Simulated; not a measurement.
## Zn$_{3}$Cu: how the energy converges with the cutoff

Zn$_{3}$Cu, P1, a = 2.665 Å, b = 2.610 Å, c = 8.441 Å, α, β, γ = 90.3°, 89.2°, 109.5°. The program: PBE, PAW, cutoff varied, Γ-centred 12×12×4 mesh on 4 atoms, Gaussian smearing 0.10 eV; no spin polarisation. Single points at one geometry with displaced atoms, the cutoff alone changed; ΔE is the energy at zero smearing over the run at 420 eV. The runs up to 350 eV lie under the cutoff recommended for these PAW datasets.

```
cutoff (eV)  ΔE (meV/atom)
        200              ?
        250        1484.34
        300         156.90
        350           9.13
```

Assume ΔE falls exponentially with the cutoff, fit y = ln ΔE against x, the cutoff in eV, to the other rows, and predict the missing value.

y = 7.303, 5.056, 2.212. Means x = 300.0, y = 4.8570; Σ(Δx)² = 5000, ΣΔxΔy = -254.5; the slope is their ratio. y = 20.13 − 0.05091 x, a factor of ten per 45 eV. At 200 eV this gives ΔE = 20910.36 meV/atom. The run gave 8800.69, a ratio of 2.38. Between neighbouring rows the decay runs from a factor of ten per 40 eV to one per 65 eV, so one exponential is only a rough guide.

Cost: 5 of the runs behind this (PBE single point; inputs of 4 atoms) needed 18 to 50 s of wall time each (median 30 s), on 2 threads (processor not recorded). The program was a development build.
